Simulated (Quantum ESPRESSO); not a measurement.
Crystal: CuI (Marshite).

```
I Cu
1.0
     0.00000    3.03150    3.03150
     3.03150    0.00000    3.03150
     3.03150    3.03150    0.00000
I Cu
1 1
Cartesian
  0.0000 0.0000 0.0000
  4.5473 4.5473 4.5473
```

Base run:

```yaml
Program: Quantum ESPRESSO 7.5
Functional: LDA
Potentials_or_basis: PseudoDojo 0.4.1 SR LDA standard
Cutoff: 1143 eV
Density_cutoff: 4572 eV
k_mesh: 8 × 8 × 8
Occupations: fermi-dirac, width 0.05 eV
Spin: no spin polarisation
```

Its results: band gap on the k mesh 0.91 eV, direct.

Task: The run is repeated on the same cell with these changes: functional from LDA to PBEsol; potentials or basis from PseudoDojo 0.4.1 SR LDA standard to PseudoDojo 0.4.1 SR PBEsol standard; cutoff from 1143 eV to 1252 eV; density cutoff from 4572 eV to 5007 eV. What comes out?

Result: Band gap on the k mesh 0.98 eV, direct.

Caveats: spin-orbit coupling is left out, which moves the levels of the heavy elements.

Wall-clock times with 2 atoms in the input: LDA band structure, 71 s; PBEsol band structure, 77 s. They ran on one thread of Intel Xeon Platinum 8488C (Sapphire Rapids). This isn't a like-for-like benchmark. The hosts were shared with other jobs.
